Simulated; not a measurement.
Density of states of CrBr$_{2}$ (C2/m, a = 7.267 Å, b = 3.653 Å, c = 6.494 Å, α = 90.00°, β = 95.62°, γ = 90.00°), in states per eV and primitive cell, averaged over bins of 0.4 eV. Computed with DFT r2SCAN, scalar-relativistic, plane waves, PAW.

Cutoff 500 eV; k points 8×8×4 on the computed 3-atom cell (Γ-centred); Gaussian smearing, width 0.02 eV; collinear spin from starting moments 3.92 0 0 μB.

The cell is relaxed at this level. The states (both spins) are summed by tetrahedra on a 12×12×6 mesh at the self-consistent density. Energies are bin centres; the table starts no lower than −8 eV and ends at 6 eV, or lower where the solved bands end.

The gap is 0.93 eV at this level, with the zero inside it.

```tsv
E − E_F (eV)	total	Cr 3d up	Br 4p up	Br 4p down	Cr 3d down	Cr 4s up	Cr 4s down
-6.15	0.86	0.10	0.63	0.00	0.00	0.11	0.00
-5.75	2.47	0.17	1.12	0.80	0.05	0.15	0.10
-5.35	3.76	0.15	1.50	1.78	0.08	0.03	0.12
-4.95	2.74	0.19	1.05	1.34	0.06	0.02	0.02
-4.55	4.07	0.51	1.93	1.45	0.08	0.02	0.01
-4.15	4.58	0.70	2.01	1.62	0.16	0.01	0.01
-3.75	5.67	0.31	1.88	3.07	0.31	0.01	0.01
-3.35	4.50	0.16	1.52	2.65	0.11	0.00	0.01
-2.95	1.36	0.02	0.40	0.90	0.02	0.00	0.00
-2.55	0.14	0.12	0.02	0.00	0.00	0.00	0.00
-2.15	2.17	1.78	0.34	0.00	0.00	0.02	0.00
-1.75	2.71	2.49	0.17	0.00	0.00	0.02	0.00
-1.35	2.48	2.08	0.34	0.00	0.00	0.03	0.00
-0.95	0.53	0.38	0.12	0.00	0.00	0.01	0.00
-0.55	1.97	1.38	0.52	0.00	0.00	0.03	0.00
-0.15	0.00	0.00	0.00	0.00	0.00	0.00	0.00
0.25	0.00	0.00	0.00	0.00	0.00	0.00	0.00
0.65	1.55	1.03	0.44	0.00	0.00	0.00	0.00
1.05	0.95	0.61	0.29	0.00	0.00	0.00	0.00
1.45	0.00	0.00	0.00	0.00	0.00	0.00	0.00
1.85	0.21	0.00	0.00	0.01	0.18	0.00	0.00
2.25	1.24	0.00	0.00	0.05	1.09	0.00	0.02
2.65	2.80	0.00	0.00	0.22	2.37	0.00	0.05
3.05	4.58	0.00	0.00	0.32	4.00	0.01	0.07
3.45	2.87	0.00	0.01	0.16	2.50	0.03	0.07
3.85	1.09	0.00	0.03	0.06	0.77	0.10	0.02
4.25	0.90	0.01	0.11	0.00	0.01	0.35	0.01
4.65	1.66	0.01	0.17	0.01	0.02	0.49	0.03
5.05	1.90	0.01	0.12	0.02	0.03	0.34	0.08
5.45	1.88	0.00	0.03	0.07	0.05	0.07	0.24
```

The columns after the total are the main Löwdin projections on the occupied valence shells of the potentials; 2 others are left out. The rest of the total lies in those, in shells that are empty in the free atom, which aren't projected, and between the atoms.

The state reached may not be the lowest one. The cell holds one magnetic atom, so it can only be ferromagnetic; an antiferromagnetic order may lie lower. The cell holds layers, and r2SCAN describes their binding at middle range but leaves out its long-range dispersion part.

Only this magnetic start was tried.

Whether CrBr2 exists in this form wasn't checked.

Cost: 1 run of about 1.7 core-minutes, on Arm Neoverse V2 (shared hosts).